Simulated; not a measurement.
# MnNi3 (Pm-3m): notebook

Runs on MnNi3. Level: PBE. Tasks: single point.

All numbers are computed with an electronic-structure code; they aren't measurements. Logs are shortened: lines on timing, memory, paths and dates and some standing lists are left out, and cuts for length are marked.

## Step 1: Starting point

It takes space group Pm-3m (No. 221, cubic). The conventional cell has a = 3.593 Å, b = 3.593 Å, c = 3.593 Å, α = 90.00°, β = 90.00°, γ = 90.00°. Around Ni (site symmetry 4/mmm) lie 8 Ni at 2.54 Å and 4 Mn at 2.54 Å. Mn (site symmetry m-3m) is surrounded by 12 Ni at 2.54 Å.

## Step 2: Single point, PBE, collinear spin, ferromagnetic start

File input.yaml:

```yaml
crystal:
  lattice:
    - [3.593, 0.0, 0.0]
    - [0.0, 3.593, 0.0]
    - [0.0, 0.0, 3.593]
  atoms:
    - { symbol: Ni, position: [0.5, 0.5, 0.0], spin: 1.0 }
    - { symbol: Ni, position: [0.5, 0.0, 0.5], spin: 1.0 }
    - { symbol: Ni, position: [0.0, 0.5, 0.5], spin: 1.0 }
    - { symbol: Mn, position: [0.0, 0.0, 0.0], spin: 4.0 }
hamiltonian:
  xc: pbe
  pseudopotentials: { kind: paw }
magnetization:
  spin_polarized: true
kpoints:
  mp_grid: { grid: [7, 7, 7] }
scf:
  occupations: { method: fermi_dirac, width: 0.05 }
output:
  forces: true
  stress: true
  eigenvalues: true
```

Potentials or basis: built-in PAW.

Command:

```console
dft run input.yaml --threads 2 --pin off --max-ram 5632MiB --backend cpu --events-out ev --progress --plain --runs-dir out
```

Log:

```text
Warning: RAYON_NUM_THREADS=2 ignored (pool sized by the plan → 2); use --threads N
Engine: dft, aarch64-unknown-linux-gnu
Pseudopotentials: kind: paw
Pseudopotential: Ni, paw, valence charge 18, recommended cutoff 420 eV (normal), Ni.paw
Pseudopotential: Mn, paw, valence charge 15, recommended cutoff 420 eV (normal), Mn.paw
Functional definition: PBE
  parameter kappa = 0.804
  parameter beta = 0.06672455060314922
  exchange = pbe_x(kappa = kappa, mu = beta*pi^2/3)
  correlation = pbe_c(beta = beta)
Crystal: 4 atoms, lattice volume = 46.384 Å³
Basis set: ecut = 420 eV, 925 PW (Γ), exchange–correlation on 50×50×50 points (8 copies of the dense FFT grid, shifted against one another)
Bands: 46, of which v1, the nominal top of the filled ones, is band 35 counted from 1 (34 counted from 0)
Symmetry: 48 space group operations
Space group: Pm-3m (ITA 221), of the structure as read, at distance tolerance 3.6e-5 Å
Magnetic group: BNS 221.92 (UNI 1594), of the structure as read, at distance tolerance 3.6e-5 Å
k-points: 20 of 343
Non-local potential: Ni, projectors of the file, l = 0: 3, l = 1: 2, l = 2: 3, l = 3: 1
Non-local potential: Mn, projectors of the file, l = 0: 3, l = 1: 2, l = 2: 3, l = 3: 1
PAW form: soft (Blöchl's): semilocal exchange-correlation on the pseudo side does not see the compensation charge
PAW one-centre angular grid: Ni, 590 points (default); XC on 64 Gauss nodes
PAW one-centre angular grid: Mn, 590 points (default); XC on 64 Gauss nodes
Initial density: superposition of atomic densities (chi_scale 0.1, normalization cell)
Starting moments: Σ|m| = 7 μB on 4 of 4 sites
Initial wavefunctions: pseudopotential atomic-orbital guess
Functional: x = pbe(κ = 0.804, μ = 0.2195149727645171), c = pbe(β = 0.06672455060314922)
SCF iter   1: F=—  HF=-21416.411729 eV  |F-HF|=—  |Δ(HF+E_count)|=         —  Δρ=9.65e-2 (↑9.65e-2 ↓4.37e-2)  dr2=2.58e0  dr2_m=1.50e0  M=4.720 μB ∫|m|=4.960 μB  β_m=0.30  ethr=3.10e-3  ⟨swp⟩=5.3  Hψ=6015  notcnv=0  defer=15
Mixer restart at iter 1: flushing history
preconditioner: auto → Kerker (q_TF=auto, 2.915 Å⁻¹)  [metal: Δε(μ)=0.014 eV  Ē_g=8.580 eV  σ=0.050 eV  W_gap=0.07  n_scr=18 (ndim 8)  ℏωp=33.2 eV  f_vac=0.000  D(μ)=5.08/eV (n_scr^D=80)]
spin=Collinear: Kerker preconditioning applied to the charge; magnetization (m = ρ↑ − ρ↓) channel mixes plain (no charge-response kernel on spin).
SCF iter   2: F=—  HF=-21415.558979 eV  |F-HF|=—  |Δ(HF+E_count)|=   8.53e-1  Δρ=3.95e-2 (↑3.10e-2 ↓3.95e-2)  dr2=3.06e-1  dr2_m=4.24e-1  M=4.844 μB ∫|m|=5.128 μB  β_m=0.35  ethr=3.10e-3  ⟨swp⟩=2.8  Hψ=3062  notcnv=0  defer=134
SCF iter   3: F=—  HF=-21416.815736 eV  |F-HF|=—  |Δ(HF+E_count)|=    1.26e0  Δρ=2.84e-2 (↑1.19e-2 ↓2.84e-2)  dr2=1.22e-1  dr2_m=1.40e-1  M=4.898 μB ∫|m|=5.241 μB  β_m=0.57  ethr=4.44e-4  ⟨swp⟩=2.8  Hψ=2857  notcnv=0  defer=134
SCF iter   4: F=—  HF=-21418.072458 eV  |F-HF|=—  |Δ(HF+E_count)|=    1.26e0  Δρ=3.29e-2 (↑1.38e-2 ↓3.29e-2)  dr2=6.13e-1  dr2_m=4.96e-2  M=4.828 μB ∫|m|=5.233 μB  β_m=0.59  ethr=1.76e-4  ⟨swp⟩=3.0  Hψ=3418  notcnv=0  defer=142
SCF iter   5: F=—  HF=-21418.440528 eV  |F-HF|=—  |Δ(HF+E_count)|=   3.68e-1  Δρ=1.09e-2 (↑1.09e-2 ↓9.57e-3)  dr2=1.19e-1  dr2_m=6.68e-3  M=4.890 μB ∫|m|=5.346 μB  β_m=0.65  ethr=1.76e-4  ⟨swp⟩=3.0  Hψ=3659  notcnv=0  defer=142
SCF iter   6: F=—  HF=-21418.440404 eV  |F-HF|=—  |Δ(HF+E_count)|=   1.23e-4  Δρ=1.97e-3 (↑1.52e-3 ↓1.97e-3)  dr2=4.93e-3  dr2_m=1.50e-4  M=4.877 μB ∫|m|=5.343 μB  β_m=0.79  ethr=1.72e-4  ⟨swp⟩=2.5  Hψ=2885  notcnv=0  defer=152
SCF iter   7: F=—  HF=-21418.443979 eV  |F-HF|=—  |Δ(HF+E_count)|=   3.58e-3  Δρ=1.20e-3 (↑6.82e-4 ↓1.20e-3)  dr2=7.53e-4  dr2_m=1.68e-4  M=4.887 μB ∫|m|=5.362 μB  β_m=0.81  ethr=7.14e-6  ⟨swp⟩=2.1  Hψ=2542  notcnv=0  defer=152
SCF iter   8: F=—  HF=-21418.443971 eV  |F-HF|=—  |Δ(HF+E_count)|=   8.80e-6  Δρ=5.03e-4 (↑5.03e-4 ↓1.64e-4)  dr2=1.48e-4  dr2_m=1.63e-5  M=4.885 μB ∫|m|=5.361 μB  β_m=0.91  ethr=1.09e-6  ⟨swp⟩=1.8  Hψ=2523  notcnv=0  defer=152
SCF iter   9: F=—  HF=-21418.444014 eV  |F-HF|=—  |Δ(HF+E_count)|=   4.36e-5  Δρ=1.66e-4 (↑1.63e-4 ↓1.66e-4)  dr2=2.42e-5  dr2_m=4.39e-6  M=4.881 μB ∫|m|=5.358 μB  β_m=0.95  ethr=2.14e-7  ⟨swp⟩=2.0  Hψ=2554  notcnv=0  defer=152
SCF iter  10: F=—  HF=-21418.444019 eV  |F-HF|=—  |Δ(HF+E_count)|=   4.46e-6  Δρ=8.59e-5 (↑8.59e-5 ↓3.27e-5)  dr2=4.24e-6  dr2_m=6.68e-7  M=4.882 μB ∫|m|=5.359 μB  β_m=0.98  ethr=3.50e-8  ⟨swp⟩=1.9  Hψ=2246  notcnv=0  defer=152
SCF iter  11: F=—  HF=-21418.444018 eV  |F-HF|=—  |Δ(HF+E_count)|=   2.41e-7  Δρ=2.43e-5 (↑2.43e-5 ↓6.14e-6)  dr2=2.29e-7  dr2_m=4.49e-8  M=4.882 μB ∫|m|=5.359 μB  β_m=0.99  ethr=6.15e-9  ⟨swp⟩=2.1  Hψ=2771  notcnv=0  defer=152
SCF iter  12: F=—  HF=-21418.444018 eV  |F-HF|=—  |Δ(HF+E_count)|=   2.14e-8  Δρ=1.31e-5 (↑5.79e-6 ↓1.31e-5)  dr2=1.17e-7  dr2_m=6.30e-9  M=4.882 μB ∫|m|=5.359 μB  β_m=0.89  ethr=3.32e-10  ⟨swp⟩=2.0  Hψ=2728  notcnv=0  defer=152
SCF iter  13: F=—  HF=-21418.444018 eV  |F-HF|=—  |Δ(HF+E_count)|=   7.29e-9  Δρ=1.01e-6 (↑9.70e-7 ↓1.01e-6)  dr2=6.90e-10  dr2_m=2.46e-10  M=4.882 μB ∫|m|=5.359 μB  β_m=0.89  ethr=1.69e-10  ⟨swp⟩=2.1  Hψ=2324  notcnv=0  defer=152
SCF iter  14: F=-21418.444018 eV  HF=-21418.444018 eV  |F-HF|=2.15e-9  |Δ(HF+E_count)|=  5.09e-11  Δρ=1.23e-6 (↑1.05e-6 ↓1.23e-6)  dr2=2.22e-9  dr2_m=1.27e-10  M=4.882 μB ∫|m|=5.359 μB  ethr=1.00e-12  ⟨swp⟩=6.8  Hψ=7276  notcnv=0
SCF 1 converged in 14 iterations: F = -21418.444018 eV  dr2 = 2.22e-9
SCF converged after 14 iterations
Magnetization: 4.8820 μB (36.9410 up, 32.0590 down)
Absolute magnetization: 5.3607 μB (∫|ρ↑−ρ↓|, with the PAW one-centre terms)
Spin contamination: 0.1757 ħ² per cell (⟨S²⟩ above its minimum at these occupations)
Per-site moments (μB) at R_I (Å): [(0.5732668254252897, 1.048011799231347), (0.5732668254252917, 1.048011799231347), (0.5732668254252903, 1.048011799231347), (3.216207438271966, 1.048011799231347)]
Free energy (F): -21418.444018 eV
Harris-Foulkes:  -21418.444018 eV  (|F-HF|=2.15e-9)
Internal energy: -21418.417896 eV  (E = F + TS)
E sigma→0 (E₀):  -21418.430957 eV
Entropy (-TS):   -0.026122 eV (-6.531 meV/atom)
Fermi energy:    17.237388 eV
--- Per-component energies (eV) ---
  E_band       = -1093.524831
  E_kinetic    = 1148.790868
  E_local      = -12343.697150  (includes V_loc(G=0)·N_el)
  E_nonlocal   = 2150.295677
  E_hartree    = 5149.959544
  E_xc         = -367.401609
  E_vxc        = -472.609960  (∫ρ·V_xc dr)
  E_paw        = -6190.610127  (= ΣΔE_a)
  E_vpaw       = -1876.225892  (= ΣTr[D̂ρ^β])
  E_aug_tail   = 0.001394  (compensation charges beyond the density's cutoff)
  E_ewald      = -10965.756493
  E_smearing   = -0.026122  (= −TS)
  E_closure    = -0.000000  (closes the sum)
  Σ components = -21418.444018   (vs F -21418.444018, Δ=0.00e0)
--- Forces (eV/Å), atoms counted from 1 ---
  atom   1  Ni    -0.00000000     0.00000000     0.00000000
  atom   2  Ni    -0.00000000    -0.00000000     0.00000000
  atom   3  Ni     0.00000000    -0.00000000    -0.00000000
  atom   4  Mn    -0.00000000    -0.00000000     0.00000000
  max |Σ_I F_I| component: 4.08e-29 eV/Å
--- Stress (GPa, compression-positive) ---
       -3.994608       0.000000       0.000000
        0.000000      -3.994608       0.000000
        0.000000       0.000000      -3.994608
  P = ⅓ Tr σ = -3.9946 GPa (-39.946 kbar)
--- Band table (eV; the first three rows and the last of 40) ---
  k-point 0 ↑: bands = ["-86.1978", "-86.1728", "-86.1728", "-63.2642", "-46.6245", "-46.6245", "-46.6245", "-46.5555", "-46.5555", "-46.5555", "-46.5080", "-46.5080", "-46.5080", "-32.0029", "-32.0029", "-32.0029", "8.6287", "12.5448", "12.5448", "13.1089", "13.2600", "13.2600", "13.2600", "15.0533", "15.0533", "15.0533", "16.1556", "16.1556", "16.6394", "16.7984", "16.7984", "16.7984", "17.0111", "17.0111", "17.3553", "17.3553", "17.3553", "19.6767", "19.6767", "19.6767", "26.1843", "26.1843", "26.6891", "31.0321", "31.0321", "31.0321"]
  k-point 1 ↑: bands = ["-86.1967", "-86.1739", "-86.1728", "-63.2642", "-46.6213", "-46.6213", "-46.6190", "-46.5564", "-46.5564", "-46.5557", "-46.5138", "-46.5103", "-46.5103", "-32.0044", "-32.0030", "-32.0030", "8.8859", "12.6121", "12.6759", "13.1999", "13.3416", "13.3509", "13.3509", "14.9570", "15.1281", "15.1281", "16.0667", "16.1901", "16.4208", "16.4208", "16.5543", "16.7986", "16.8944", "16.9399", "17.0342", "17.0342", "17.3545", "18.5383", "20.4506", "20.4506", "26.2459", "26.5252", "27.9713", "30.1841", "30.1841", "30.2558"]
  k-point 2 ↑: bands = ["-86.1938", "-86.1769", "-86.1728", "-63.2641", "-46.6128", "-46.6128", "-46.6034", "-46.5592", "-46.5592", "-46.5561", "-46.5301", "-46.5158", "-46.5158", "-32.0078", "-32.0033", "-32.0033", "9.6322", "12.6061", "13.0112", "13.4683", "13.5740", "13.6255", "13.6255", "14.6917", "15.3477", "15.3477", "15.5694", "15.5694", "15.8291", "16.2791", "16.3043", "16.5478", "16.6064", "16.6064", "16.7652", "16.7832", "16.7990", "17.3529", "22.0061", "22.0061", "26.4577", "26.6884", "28.1001", "28.1001", "28.8592", "29.7806"]
  k-point 19 ↓: bands = ["-85.4169", "-85.4156", "-85.4156", "-59.6810", "-45.8892", "-45.8852", "-45.8852", "-45.8832", "-45.7878", "-45.7878", "-45.7870", "-45.7415", "-45.7415", "-28.4991", "-28.4988", "-28.4988", "13.0918", "13.3408", "13.3408", "13.4683", "15.6096", "15.6096", "15.6599", "15.7371", "15.8959", "15.8959", "16.1252", "16.1252", "16.3972", "16.6344", "16.6344", "16.9883", "17.4971", "17.9753", "17.9753", "18.8366", "18.8366", "19.3534", "19.7583", "19.7583", "24.0339", "24.0339", "24.3270", "25.1631", "37.3299", "37.3299"]
```

Wall time 7.6 s (2 threads of Arm Neoverse V1, shared host); peak memory 0.43 GiB.

What came out:

```yaml
Free_energy: -21418.4440 eV
Pressure: -4.0 GPa
Band_gap_on_the_k_mesh: none (metal or under the smearing width)
Net_moment: 4.88 μB per cell
Absolute_moment: 5.36 μB per cell
Site_moments: Ni +0.57; Mn +3.22 μB
```

## Step 3: Single point, PBE, collinear spin, antiferromagnetic start

Edit input.yaml of step 2 so:

```diff
@@ -7,5 +7,5 @@
     - { symbol: Ni, position: [0.5, 0.5, 0.0], spin: 1.0 }
-    - { symbol: Ni, position: [0.5, 0.0, 0.5], spin: 1.0 }
+    - { symbol: Ni, position: [0.5, 0.0, 0.5], spin: -1.0 }
     - { symbol: Ni, position: [0.0, 0.5, 0.5], spin: 1.0 }
-    - { symbol: Mn, position: [0.0, 0.0, 0.0], spin: 4.0 }
+    - { symbol: Mn, position: [0.0, 0.0, 0.0], spin: -4.0 }
 hamiltonian:
```

Potentials or basis: built-in PAW.

Command:

```console
dft run input.yaml --threads 2 --pin off --max-ram 5632MiB --backend cpu --events-out ev --progress --plain --runs-dir out
```

Log:

```text
Warning: RAYON_NUM_THREADS=2 ignored (pool sized by the plan → 2); use --threads N
[... 9 set-up lines as earlier in the session ...]
Crystal: 4 atoms, lattice volume = 46.384 Å³
Basis set: ecut = 420 eV, 925 PW (Γ), exchange–correlation on 50×50×50 points (8 copies of the dense FFT grid, shifted against one another)
Bands: 46, of which v1, the nominal top of the filled ones, is band 35 counted from 1 (34 counted from 0)
Symmetry: 16 space group operations
Space group: P4/mmm (ITA 123), of the structure as read, at distance tolerance 3.6e-5 Å
Magnetic group: BNS 123.339 (UNI 999), of the structure as read, at distance tolerance 3.6e-5 Å
k-points: 40 of 343
[... 6 set-up lines as earlier in the session ...]
Starting moments: Σ|m| = 7 μB on 4 of 4 sites
[... 2 set-up lines as earlier in the session ...]
iter 1 solved again at ethr=3.08e-3 eV; its pass at ethr=3.10e-3 eV (dr2=2.13e0 eV) is discarded
SCF iter   1: F=—  HF=-21415.118761 eV  |F-HF|=—  |Δ(HF+E_count)|=         —  Δρ=5.93e-2 (↑5.93e-2 ↓5.05e-2)  dr2=2.13e0  dr2_m=5.70e-1  M=-2.925 μB ∫|m|=5.640 μB  β_m=0.30  ethr=3.08e-3  ⟨swp⟩=1.4  Hψ=16252  notcnv=0
Mixer restart at iter 1: flushing history
preconditioner: auto → Kerker (q_TF=auto, 2.915 Å⁻¹)  [metal: Δε(μ)=0.005 eV  Ē_g=8.756 eV  σ=0.050 eV  W_gap=0.03  n_scr=18 (ndim 8)  ℏωp=33.2 eV  f_vac=0.000  D(μ)=5.38/eV (n_scr^D=80)]
[... 9 lines left out ...]
SCF iter   9: F=—  HF=-21418.444168 eV  |F-HF|=—  |Δ(HF+E_count)|=   9.66e-4  Δρ=2.67e-3 (↑2.67e-3 ↓1.16e-3)  dr2=3.02e-3  dr2_m=8.49e-4  M=-4.886 μB ∫|m|=5.356 μB  β_m=0.76  ethr=1.01e-5  ⟨swp⟩=2.0  Hψ=5642  notcnv=0  defer=304
SCF iter  10: F=—  HF=-21418.444630 eV  |F-HF|=—  |Δ(HF+E_count)|=   4.62e-4  Δρ=1.81e-3 (↑1.74e-3 ↓1.81e-3)  dr2=3.16e-3  dr2_m=1.04e-4  M=-4.887 μB ∫|m|=5.365 μB  β_m=0.63  ethr=4.37e-6  ⟨swp⟩=2.0  Hψ=5728  notcnv=0  defer=304
SCF iter  11: F=—  HF=-21418.443941 eV  |F-HF|=—  |Δ(HF+E_count)|=   6.88e-4  Δρ=1.20e-3 (↑1.20e-3 ↓1.04e-3)  dr2=8.56e-5  dr2_m=4.99e-4  M=-4.885 μB ∫|m|=5.364 μB  β_m=0.63  ethr=4.37e-6  ⟨swp⟩=2.0  Hψ=5161  notcnv=0  defer=304
SCF iter  12: F=—  HF=-21418.444003 eV  |F-HF|=—  |Δ(HF+E_count)|=   6.17e-5  Δρ=1.73e-4 (↑1.49e-4 ↓1.73e-4)  dr2=2.61e-5  dr2_m=2.09e-6  M=-4.882 μB ∫|m|=5.358 μB  β_m=0.82  ethr=1.24e-7  ⟨swp⟩=2.0  Hψ=5687  notcnv=0  defer=304
SCF iter  13: F=—  HF=-21418.444018 eV  |F-HF|=—  |Δ(HF+E_count)|=   1.50e-5  Δρ=8.40e-5 (↑7.79e-5 ↓8.40e-5)  dr2=3.71e-6  dr2_m=1.81e-6  M=-4.882 μB ∫|m|=5.359 μB  β_m=0.91  ethr=3.78e-8  ⟨swp⟩=2.0  Hψ=5047  notcnv=0  defer=304
SCF iter  14: F=—  HF=-21418.444018 eV  |F-HF|=—  |Δ(HF+E_count)|=   1.98e-7  Δρ=3.74e-5 (↑3.74e-5 ↓2.29e-5)  dr2=1.03e-6  dr2_m=2.96e-8  M=-4.882 μB ∫|m|=5.359 μB  β_m=0.95  ethr=5.37e-9  ⟨swp⟩=1.6  Hψ=4427  notcnv=0  defer=304
SCF iter  15: F=—  HF=-21418.444018 eV  |F-HF|=—  |Δ(HF+E_count)|=  9.39e-10  Δρ=8.69e-6 (↑8.37e-6 ↓8.69e-6)  dr2=1.02e-7  dr2_m=5.40e-9  M=-4.882 μB ∫|m|=5.359 μB  β_m=0.98  ethr=1.50e-9  ⟨swp⟩=2.2  Hψ=4548  notcnv=0  defer=304
SCF iter  16: F=—  HF=-21418.444018 eV  |F-HF|=—  |Δ(HF+E_count)|=   3.79e-9  Δρ=3.30e-6 (↑3.30e-6 ↓2.12e-6)  dr2=8.80e-9  dr2_m=3.34e-10  M=-4.882 μB ∫|m|=5.359 μB  β_m=0.99  ethr=1.47e-10  ⟨swp⟩=1.9  Hψ=4514  notcnv=0  defer=304
SCF iter  17: F=-21418.444018 eV  HF=-21418.444018 eV  |F-HF|=2.38e-8  |Δ(HF+E_count)|=   1.96e-9  Δρ=5.23e-6 (↑5.23e-6 ↓2.70e-6)  dr2=2.46e-8  dr2_m=7.70e-10  M=-4.882 μB ∫|m|=5.359 μB  ethr=1.28e-11  ⟨swp⟩=7.2  Hψ=14626  notcnv=0
SCF 1 converged in 17 iterations: F = -21418.444018 eV  dr2 = 2.46e-8
SCF converged after 17 iterations
Magnetization: -4.8820 μB (32.0590 up, 36.9410 down)
Absolute magnetization: 5.3607 μB (∫|ρ↑−ρ↓|, with the PAW one-centre terms)
Spin contamination: 0.1757 ħ² per cell (⟨S²⟩ above its minimum at these occupations)
Per-site moments (μB) at R_I (Å): [(-0.5732688299333102, 1.048011799231347), (-0.5732515097935774, 1.048011799231347), (-0.5732688299333095, 1.048011799231347), (-3.2162078828786225, 1.048011799231347)]
Free energy (F): -21418.444018 eV
Harris-Foulkes:  -21418.444018 eV  (|F-HF|=2.38e-8)
Internal energy: -21418.417896 eV  (E = F + TS)
E sigma→0 (E₀):  -21418.430957 eV
Entropy (-TS):   -0.026123 eV (-6.531 meV/atom)
Fermi energy:    17.237382 eV
--- Per-component energies (eV) ---
  E_band       = -1093.525192
  E_kinetic    = 1148.790746
  E_local      = -12343.700658  (includes V_loc(G=0)·N_el)
  E_nonlocal   = 2150.296547
  E_hartree    = 5149.962502
  E_xc         = -367.401521
  E_vxc        = -472.609843  (∫ρ·V_xc dr)
  E_paw        = -6190.610413  (= ΣΔE_a)
  E_vpaw       = -1876.226142  (= ΣTr[D̂ρ^β])
  E_aug_tail   = 0.001394  (compensation charges beyond the density's cutoff)
  E_ewald      = -10965.756493
  E_smearing   = -0.026123  (= −TS)
  E_closure    = 0.000000  (closes the sum)
  Σ components = -21418.444018   (vs F -21418.444018, Δ=0.00e0)
--- Forces (eV/Å), atoms counted from 1 ---
  atom   1  Ni     0.00000000     0.00000000     0.00000000
  atom   2  Ni    -0.00000000     0.00000000     0.00000000
  atom   3  Ni     0.00000000     0.00000000    -0.00000000
  atom   4  Mn    -0.00000000     0.00000000     0.00000000
  max |Σ_I F_I| component: 5.92e-29 eV/Å
--- Stress (GPa, compression-positive) ---
       -3.994441       0.000000       0.000000
        0.000000      -3.994518       0.000000
        0.000000       0.000000      -3.994441
  P = ⅓ Tr σ = -3.9945 GPa (-39.945 kbar)
--- Band table (eV; the first three rows and the last of 80) ---
  k-point 0 ↑: bands = ["-85.4333", "-85.4076", "-85.4075", "-59.6818", "-45.8828", "-45.8828", "-45.8828", "-45.8264", "-45.8264", "-45.8263", "-45.7507", "-45.7507", "-45.7507", "-28.4928", "-28.4928", "-28.4928", "8.7206", "13.3726", "13.4572", "13.4573", "14.1118", "14.1118", "14.1118", "15.9456", "15.9457", "15.9457", "16.8366", "16.8367", "17.4270", "17.7000", "17.7000", "17.7001", "19.2080", "19.2080", "19.7112", "19.7112", "19.7112", "19.7675", "19.7675", "19.7675", "27.0409", "27.0409", "27.2692", "30.9881", "30.9881", "30.9881"]
  k-point 1 ↑: bands = ["-85.4322", "-85.4087", "-85.4076", "-59.6817", "-45.8795", "-45.8795", "-45.8776", "-45.8273", "-45.8273", "-45.8266", "-45.7562", "-45.7530", "-45.7530", "-28.4947", "-28.4929", "-28.4929", "8.9781", "13.3987", "13.5330", "13.6125", "14.1943", "14.1954", "14.1954", "15.8543", "15.9885", "15.9885", "16.7426", "16.8477", "17.2750", "17.2750", "17.3362", "17.7002", "18.4071", "19.0177", "19.0177", "19.1302", "19.5393", "19.6995", "20.9728", "20.9728", "27.0656", "27.1794", "28.5522", "30.2987", "30.3808", "30.3808"]
  k-point 2 ↑: bands = ["-85.4291", "-85.4117", "-85.4075", "-59.6817", "-45.8710", "-45.8710", "-45.8637", "-45.8302", "-45.8302", "-45.8271", "-45.7709", "-45.7585", "-45.7585", "-28.4989", "-28.4931", "-28.4931", "9.7272", "13.1484", "13.8312", "14.0210", "14.4258", "14.4458", "14.4458", "15.6023", "16.0086", "16.0086", "16.4832", "16.5802", "16.5802", "16.8430", "16.9132", "17.0954", "17.7007", "18.5472", "18.5472", "18.9546", "19.3200", "19.6739", "22.5730", "22.5730", "27.1610", "27.1954", "28.4948", "28.4948", "29.0891", "30.3969"]
  k-point 39 ↓: bands = ["-86.1819", "-86.1807", "-86.1807", "-63.2635", "-46.6537", "-46.6124", "-46.6121", "-46.6121", "-46.5193", "-46.5193", "-46.5174", "-46.5130", "-46.5129", "-32.0078", "-32.0075", "-32.0075", "12.4551", "12.6003", "12.6003", "13.0247", "14.8795", "14.8795", "15.0230", "15.0230", "15.0322", "15.0366", "15.1714", "15.1714", "15.9825", "15.9825", "16.0930", "16.3621", "16.6464", "16.7987", "16.7988", "17.0314", "17.0314", "17.9181", "17.9181", "18.0640", "23.0238", "23.0238", "23.3868", "24.2387", "37.2846", "37.2846"]
```

It took 18 s on 2 threads of Arm Neoverse V1, shared host; peak memory 0.51 GiB.

Results:

```
Free energy            : -21418.4440 eV
Pressure               : -4.0 GPa
Band gap on the k mesh : none (metal or under the smearing width)
Net moment             : -4.88 μB per cell
Absolute moment        : 5.36 μB per cell
Site moments           : Ni -0.57; Mn -3.22 μB
```

Caveat: the starting moments weren't kept.
